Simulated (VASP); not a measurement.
# GeSe (Pnma) in VASP: a series of runs

One crystal, GeSe, is run at these levels: PBE, TB-mBJ; tasks: band structure, dielectric tensor, optical spectrum.

Program: VASP 6.6.1. These are calculated values, not measurements. Logs are shortened: lines on timing, memory, paths and dates and some standing lists are left out, and cuts for length are marked.

### Step 1. The structure

It takes space group Pnma (No. 62, orthorhombic). The conventional cell has a = 10.966 Å, b = 3.883 Å, c = 4.420 Å, α = 90.00°, β = 90.00°, γ = 90.00°. Ge (site symmetry m) has 3 Se at 2.59 to 2.61 Å as nearest neighbours. Se (site symmetry m) is surrounded by 3 Ge at 2.59 to 2.61 Å.

### Step 2. Band structure, PBE, spin-orbit coupling, no magnetisation

File INCAR:

```
SYSTEM = GeSe
PREC = Accurate
ENCUT = 520
EDIFF = 1E-6
ISMEAR = 0
SIGMA = 0.03
LREAL = .False.
LASPH = .True.
NELM = 80
ALGO = Normal
ISIF = 2
LWAVE = .False.
LCHARG = .False.
MAGMOM = 0 0 0 0 0 0 0 0 0 0 0 0 0 0 0 0 0 0 0 0 0 0 0 0
LORBIT = 11
LSORBIT = .True.
GGA_COMPAT = .False.
GGA = PE
NBANDS = 98
KPAR = 2
```

File KPOINTS:

```
regular mesh
0
Gamma
  2 6 6
  0 0 0
```

File POSCAR:

```
GeSe                                    
1.0
   10.9655862498      0.0000000000      0.0000000000
    0.0000000000      3.8827657750      0.0000000000
    0.0000000000     -0.0000000000      4.4200472921
  Ge              Se            
     4     4
Direct
     0.1233927516312001    0.7500000000000000    0.8875163003595742
     0.6233927516312001    0.7500000000000000    0.6124836996404259
     0.3766072483687999    0.2500000000000000    0.3875163003595742
     0.8766072483687999    0.2500000000000000    0.1124836996404258
     0.8548942551904906    0.7500000000000000    0.5018587096336309
     0.3548942551904906    0.7500000000000000    0.9981412903663692
     0.6451057448095094    0.2500000000000000    0.0018587096336308
     0.1451057448095094    0.2500000000000000    0.4981412903663692
```

File KPOINTS_OPT:

```
explicit points
198
Reciprocal
 0.0000000000  0.0000000000  0.0000000000 1
 0.0000000000  0.0555555556  0.0000000000 1
 0.0000000000  0.1111111111  0.0000000000 1
 0.0000000000  0.1666666667  0.0000000000 1
 0.0000000000  0.2222222222  0.0000000000 1
 0.0000000000  0.2777777778  0.0000000000 1
[... 190 lines left out ...]
 0.0000000000  0.5000000000  0.0243984500 1
 0.0000000000  0.5000000000 -0.0243984500 1
```

Potentials or basis: VASP PAW PBE potentials, release 64 (Ge_d, Se).

Command:

```sh
cat potpaw_PBE.64/Ge_d/POTCAR potpaw_PBE.64/Se/POTCAR > POTCAR
mpirun -np 2 vasp_ncl > vasp.out
```

OUTCAR:

```text
SYSTEM = GeSe
   PREC = Accurate
   ENCUT = 520
   EDIFF = 1E-6
   ISMEAR = 0
   LREAL = .False.
   LASPH = .True.
   NELM = 80
   ISIF = 2
   LORBIT = 11
   LSORBIT = .True.
   GGA = PE

 ion  position               nearest neighbor table
   1  0.123  0.750  0.888-   6 2.59   8 2.61   8 2.61
   2  0.623  0.750  0.612-   5 2.59   7 2.61   7 2.61
   3  0.377  0.250  0.388-   8 2.59   6 2.61   6 2.61
   4  0.877  0.250  0.112-   7 2.59   5 2.61   5 2.61
   5  0.855  0.750  0.502-   2 2.59   4 2.61   4 2.61
   6  0.355  0.750  0.998-   1 2.59   3 2.61   3 2.61
   7  0.645  0.250  0.002-   4 2.59   2 2.61   2 2.61
   8  0.145  0.250  0.498-   3 2.59   1 2.61   1 2.61

  LATTYP: Found a simple orthorhombic cell.
 ALAT       =     3.8827657750
 B/A-ratio  =     1.1383759795
 C/A-ratio  =     2.8241688748

  Lattice vectors:

 A1 = (   0.0000000000,   3.8827657750,   0.0000000000)
 A2 = (   0.0000000000,   0.0000000000,   4.4200472921)
 A3 = (  10.9655862498,   0.0000000000,   0.0000000000)

Analysis of symmetry for initial positions (statically):
=====================================================================
 Subroutine PRICEL returns:
 Original cell was already a primitive cell.

 Routine SETGRP: Setting up the symmetry group for a
 simple orthorhombic supercell.

 Subroutine GETGRP returns: Found  8 space group operations
 (whereof  2 operations were pure point group operations)
 out of a pool of  8 trial point group operations.

The static configuration has the point symmetry S_2 .
 The point group associated with its full space group is D_2h.

Analysis of symmetry for dynamics (positions and initial velocities):
=====================================================================
 Subroutine PRICEL returns:
 Original cell was already a primitive cell.

 Routine SETGRP: Setting up the symmetry group for a
 simple orthorhombic supercell.

 Subroutine GETGRP returns: Found  8 space group operations
 (whereof  2 operations were pure point group operations)
 out of a pool of  8 trial point group operations.

The dynamic configuration has the point symmetry S_2 .
 The point group associated with its full space group is D_2h.

Analysis of structural, dynamic, and magnetic symmetry:
=====================================================================
 Subroutine PRICEL returns:
[... 2489 lines left out ...]
      1.35307      2.91207      3.92286         0.017101     -0.000000     -0.017225
      6.83587      2.91207      2.70721         0.017101      0.000000      0.017225
      4.12972      0.97069      1.71284        -0.017101      0.000000     -0.017225
      9.61251      0.97069      0.49718        -0.017101      0.000000      0.017225
      9.37442      2.91207      2.21824        -0.024680     -0.000000     -0.018927
      3.89162      2.91207      4.41183        -0.024680      0.000000      0.018927
      7.07396      0.97069      0.00822         0.024680      0.000000     -0.018927
      1.59117      0.97069      2.20181         0.024680     -0.000000      0.018927
 -----------------------------------------------------------------------------------
    total drift:                               -0.000000      0.000000      0.000000

  FREE ENERGIE OF THE ION-ELECTRON SYSTEM (eV)
  ---------------------------------------------------
  free  energy   TOTEN  =       -33.9401629018 eV

  energy  without entropy=      -33.9401629018  energy(sigma->0) =      -33.94016290

 Spin-Orbit-Coupling matrix elements

 Ion:    1  E_soc:     -0.0156489
 l=   1
     0.0000000    -0.0017027    -0.0016450
    -0.0017027     0.0000000    -0.0016887
    -0.0016450    -0.0016887     0.0000000
 l=   2
     0.0000000    -0.0001854     0.0000000    -0.0001859    -0.0007417
    -0.0001854     0.0000000    -0.0005564    -0.0001866    -0.0001886
     0.0000000    -0.0005564     0.0000000    -0.0005573     0.0000000
    -0.0001859    -0.0001866    -0.0005573     0.0000000    -0.0001860
    -0.0007417    -0.0001886     0.0000000    -0.0001860     0.0000000
 l=   3
     0.0000000     0.0000000     0.0000000     0.0000000     0.0000000     0.0000000     0.0000000
     0.0000000     0.0000000     0.0000000     0.0000000     0.0000000     0.0000000     0.0000000
     0.0000000     0.0000000     0.0000000     0.0000000     0.0000000     0.0000000     0.0000000
     0.0000000     0.0000000     0.0000000     0.0000000     0.0000000     0.0000000     0.0000000
[... 129 lines left out ...]
 l=   2
     0.0000000     0.0000001     0.0000000    -0.0000010     0.0000002
     0.0000001     0.0000000     0.0000014     0.0000002    -0.0000004
     0.0000000     0.0000014     0.0000000    -0.0000007     0.0000000
    -0.0000010     0.0000002    -0.0000007     0.0000000     0.0000012
     0.0000002    -0.0000004     0.0000000     0.0000012     0.0000000
 l=   3
     0.0000000     0.0000000     0.0000000     0.0000000     0.0000000     0.0000000     0.0000000
     0.0000000     0.0000000     0.0000000     0.0000000     0.0000000     0.0000000     0.0000000
     0.0000000     0.0000000     0.0000000     0.0000000     0.0000000     0.0000000     0.0000000
     0.0000000     0.0000000     0.0000000     0.0000000     0.0000000     0.0000000     0.0000000
     0.0000000     0.0000000     0.0000000     0.0000000     0.0000000     0.0000000     0.0000000
     0.0000000     0.0000000     0.0000000     0.0000000     0.0000000     0.0000000     0.0000000
     0.0000000     0.0000000     0.0000000     0.0000000     0.0000000     0.0000000     0.0000000

 total charge

# of ion       s       p       d       tot
------------------------------------------
    1        1.315   0.789  10.021  12.124
    2        1.315   0.789  10.021  12.124
    3        1.315   0.789  10.021  12.124
    4        1.315   0.789  10.021  12.124
    5        1.475   2.307   0.032   3.814
    6        1.475   2.307   0.032   3.814
    7        1.475   2.307   0.032   3.814
    8        1.475   2.307   0.032   3.814
--------------------------------------------------
tot         11.159  12.384  40.212  63.755

 magnetization (x)

# of ion       s       p       d       tot
------------------------------------------
    1        0.000   0.000   0.000   0.000
    2        0.000   0.000   0.000   0.000
    3        0.000   0.000   0.000   0.000
    4        0.000   0.000   0.000   0.000
    5        0.000   0.000   0.000   0.000
    6        0.000   0.000   0.000   0.000
    7        0.000   0.000   0.000   0.000
    8        0.000   0.000   0.000   0.000
--------------------------------------------------
tot          0.000   0.000   0.000   0.000

 magnetization (y)

# of ion       s       p       d       tot
------------------------------------------
    1       -0.000   0.000  -0.000   0.000
    2        0.000  -0.000   0.000  -0.000
    3        0.000  -0.000   0.000  -0.000
    4       -0.000   0.000  -0.000   0.000
    5        0.000   0.000  -0.000   0.000
    6       -0.000  -0.000   0.000  -0.000
    7       -0.000  -0.000   0.000  -0.000
    8        0.000   0.000  -0.000   0.000
--------------------------------------------------
tot          0.000   0.000   0.000   0.000

 magnetization (z)

# of ion       s       p       d       tot
------------------------------------------
    1        0.000   0.000   0.000   0.000
    2        0.000   0.000   0.000   0.000
    3        0.000   0.000   0.000   0.000
    4        0.000   0.000   0.000   0.000
    5        0.000   0.000   0.000   0.000
    6        0.000   0.000   0.000   0.000
    7        0.000   0.000   0.000   0.000
    8        0.000   0.000   0.000   0.000
--------------------------------------------------
tot          0.000   0.000   0.000   0.000
```

Wall time 42 min (2 MPI ranks of Intel Xeon Platinum 8559C (Emerald Rapids), shared host); peak memory 1.5 GiB.

What came out:

```
Free energy                                           : -33.9402 eV
Pressure                                              : 1.0 GPa
Largest force                                         : 0.031 eV/Å
Valence electrons inside the program's atomic spheres : Ge 12.12; Se 3.81
```

Forces in eV/Å, atoms in the order of the input:
```
Ge   0.017  0.000 -0.017
Ge   0.017  0.000  0.017
Ge  -0.017  0.000 -0.017
Ge  -0.017  0.000  0.017
Se  -0.025  0.000 -0.019
Se  -0.025  0.000  0.019
Se   0.025  0.000 -0.019
Se   0.025  0.000  0.019
```

Stress tensor (GPa, compression positive):
```
1.20 0.00 0.00
0.00 0.96 0.00
0.00 0.00 0.85
```

### Step 3. Band structure, TB-mBJ

POSCAR is that of step 2.

File INCAR.step1:

```
SYSTEM = GeSe
PREC = Accurate
ENCUT = 520
EDIFF = 1E-5
ISMEAR = 0
SIGMA = 0.03
LREAL = .False.
LASPH = .True.
NELM = 80
ALGO = Normal
ISIF = 2
LWAVE = .True.
LCHARG = .False.
NBANDS = 50
KPAR = 2
GGA = PE
```

File INCAR.step2:

```
SYSTEM = GeSe
PREC = Accurate
ENCUT = 520
EDIFF = 1E-6
ISMEAR = 0
SIGMA = 0.03
LREAL = .False.
LASPH = .True.
NELM = 80
ALGO = Normal
ISIF = 2
LWAVE = .False.
LCHARG = .False.
METAGGA = MBJ
NBANDS = 50
KPAR = 2
ISTART = 1
```

File KPOINTS:

```
regular mesh
0
Gamma
  4 8 6
  0 0 0
```

KPOINTS_OPT is that of step 2.

Potentials or basis: VASP PAW PBE potentials, release 64 (Ge_d, Se).

Command:

```sh
cat potpaw_PBE.64/Ge_d/POTCAR potpaw_PBE.64/Se/POTCAR > POTCAR
cp INCAR.step1 INCAR
mpirun -np 2 vasp_std > vasp.out
cp INCAR.step2 INCAR
mpirun -np 2 vasp_std > vasp.out
```

Run time: 14 min. Hardware: 2 MPI ranks of Intel Xeon Platinum 8559C (Emerald Rapids), shared host; peak memory 0.85 GiB.

It converged, with:

```
Band gap on the k mesh  : 1.07 eV, indirect (least direct gap 1.27 eV)
Band gap along the path : 1.07 eV, indirect (least direct gap 1.27 eV)
```

Levels at the corners of the path, in eV from the valence-band top:
```
point  band 37  band 38  band 39  band 40  band 41  band 42  band 43  band 44
    Γ    -1.53    -1.06    -0.83    -0.20     1.07     3.05     3.07     3.10
    X    -1.29    -1.29    -1.08    -1.08     1.54     1.54     1.60     1.60
    X    -1.29    -1.29    -1.08    -1.08     1.54     1.54     1.60     1.60
    S    -2.12    -2.12    -1.48    -1.48     3.19     3.19     3.52     3.52
    S    -2.12    -2.12    -1.48    -1.48     3.19     3.19     3.52     3.52
    Y    -0.76    -0.76    -0.30    -0.30     1.60     1.60     2.29     2.29
    Y    -0.76    -0.76    -0.30    -0.30     1.60     1.60     2.29     2.29
    Γ    -1.53    -1.06    -0.83    -0.20     1.07     3.05     3.07     3.10
    Γ    -1.53    -1.06    -0.83    -0.20     1.07     3.05     3.07     3.10
    Z    -1.80    -1.80    -0.47    -0.47     2.69     2.69     2.81     2.81
    Z    -1.80    -1.80    -0.47    -0.47     2.69     2.69     2.81     2.81
    U    -1.37    -1.37    -1.37    -1.37     1.85     1.85     1.85     1.85
    U    -1.37    -1.37    -1.37    -1.37     1.85     1.85     1.85     1.85
    R    -1.48    -1.48    -1.48    -1.48     2.92     2.92     2.92     2.92
    R    -1.48    -1.48    -1.48    -1.48     2.92     2.92     2.92     2.92
    T    -0.51    -0.51    -0.40    -0.40     1.62     1.62     2.30     2.30
    T    -0.51    -0.51    -0.40    -0.40     1.62     1.62     2.30     2.30
    Z    -1.80    -1.80    -0.47    -0.47     2.69     2.69     2.81     2.81
    Y    -0.76    -0.76    -0.30    -0.30     1.60     1.60     2.29     2.29
    T    -0.51    -0.51    -0.40    -0.40     1.62     1.62     2.30     2.30
    U    -1.37    -1.37    -1.37    -1.37     1.85     1.85     1.85     1.85
    X    -1.29    -1.29    -1.08    -1.08     1.54     1.54     1.60     1.60
    S    -2.12    -2.12    -1.48    -1.48     3.19     3.19     3.52     3.52
    R    -1.48    -1.48    -1.48    -1.48     2.92     2.92     2.92     2.92
```

Caveat: the PAW data sets were made with another functional, which shifts forces and pressure a little.

### Step 4. Band structure, TB-mBJ, spin-orbit coupling, no magnetisation

POSCAR is that of step 3.

Edit INCAR.step1 of step 3 so:

```diff
@@ -13,3 +13,7 @@
 LCHARG = .False.
-NBANDS = 50
+MAGMOM = 0 0 0 0 0 0 0 0 0 0 0 0 0 0 0 0 0 0 0 0 0 0 0 0
+LORBIT = 11
+LSORBIT = .True.
+GGA_COMPAT = .False.
+NBANDS = 98
 KPAR = 2
```

Edit INCAR.step2 of step 3 so:

```diff
@@ -13,4 +13,8 @@
 LCHARG = .False.
+MAGMOM = 0 0 0 0 0 0 0 0 0 0 0 0 0 0 0 0 0 0 0 0 0 0 0 0
+LORBIT = 11
+LSORBIT = .True.
+GGA_COMPAT = .False.
 METAGGA = MBJ
-NBANDS = 50
+NBANDS = 98
 KPAR = 2
```

File KPOINTS:

```
regular mesh
0
Gamma
  2 6 6
  0 0 0
```

KPOINTS_OPT is that of step 3.

Command:

```sh
cat potpaw_PBE.64/Ge_d/POTCAR potpaw_PBE.64/Se/POTCAR > POTCAR
cp INCAR.step1 INCAR
mpirun -np 2 vasp_ncl > vasp.out
cp INCAR.step2 INCAR
mpirun -np 2 vasp_ncl > vasp.out
```

It took 59 min on 2 MPI ranks of Intel Xeon Platinum 8559C (Emerald Rapids), shared host; peak memory 1.6 GiB.

Results (log left out):

| Quantity | Value |
| --- | --- |
| Valence electrons inside the program's atomic spheres | Ge 11.92; Se 4.09 |

Caveat: the PAW data sets were made with another functional, which shifts forces and pressure a little.

[end of part 1 of 2]
